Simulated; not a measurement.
LiPd: do energies and stresses tell the same story?

The calculation used an electronic-structure code, DFT PBE, scalar-relativistic, plane waves, PAW.

Settings: cutoff 420 eV, Γ-centred mesh 18×18×10 on the computed 2-atom cell, Gaussian smearing of 0.10 eV; no spin polarisation.

Relaxed cell: P-6m2, a = 2.798 Å, b = 2.798 Å, c = 4.162 Å, α = 90.00°, β = 90.00°, γ = 120.00°, 2 atoms in the primitive cell. Whether it is the stable form of this composition wasn't checked.

Energies at zero smearing and pressures from the stress tensor, at volumes with shape and atoms relaxed:
| V (Å³/atom) | E − E(first) (meV/atom) | P (GPa) |
| --- | --- | --- |
| 12.420 | 0.00 | 13.25 |
| 12.843 | -29.33 | 9.08 |
| 13.266 | -48.49 | 5.56 |
| 13.690 | -59.04 | 2.55 |
| 14.113 | -62.29 | 0.00 |
| 14.536 | -59.35 | -2.16 |
| 14.960 | -51.19 | -3.98 |
| 15.524 | -33.53 | -5.98 |

Task: Check P = −dE/dV between neighbouring volumes, and get the bulk modulus from the pressures alone.

Result: With 1 eV/Å³ = 160.2 GPa:
```json
{"middle V (Å³/atom)": "12.631", "−ΔE/ΔV (GPa)": "11.098", "mean P (GPa)": "11.161"}
{"middle V (Å³/atom)": "13.055", "−ΔE/ΔV (GPa)": "7.251", "mean P (GPa)": "7.317"}
{"middle V (Å³/atom)": "13.478", "−ΔE/ΔV (GPa)": "3.991", "mean P (GPa)": "4.056"}
{"middle V (Å³/atom)": "13.901", "−ΔE/ΔV (GPa)": "1.230", "mean P (GPa)": "1.277"}
{"middle V (Å³/atom)": "14.325", "−ΔE/ΔV (GPa)": "-1.110", "mean P (GPa)": "-1.078"}
{"middle V (Å³/atom)": "14.748", "−ΔE/ΔV (GPa)": "-3.089", "mean P (GPa)": "-3.067"}
{"middle V (Å³/atom)": "15.242", "−ΔE/ΔV (GPa)": "-5.011", "mean P (GPa)": "-4.979"}
```

The two differ by 0.07 GPa at most. The mean of two end pressures misses the average over a step by about ΔV² P″/12, up to 0.05 GPa here; with that taken off 0.02 GPa remains. Around V = 14.113 Å³/atom, the two neighbours give B = −V ΔP/ΔV = 14.113 × 4.71 / 0.847 = 78.5 GPa, against B0 = 77.7 GPa from the Birch–Murnaghan fit of the energies.

Wall times with 2 atoms in the input, where recorded: PBE cell relaxation, 22 s on one thread of Intel Xeon 6975P-C (Granite Rapids); PBE fixed-volume relaxation (7 runs), 16 to 24 s each on one thread (processor not recorded); PBE single point, 28 s on one thread (processor not recorded). The times give a sense of scale, and aren't a controlled comparison. Some hosts were shared, and the program was a development build.
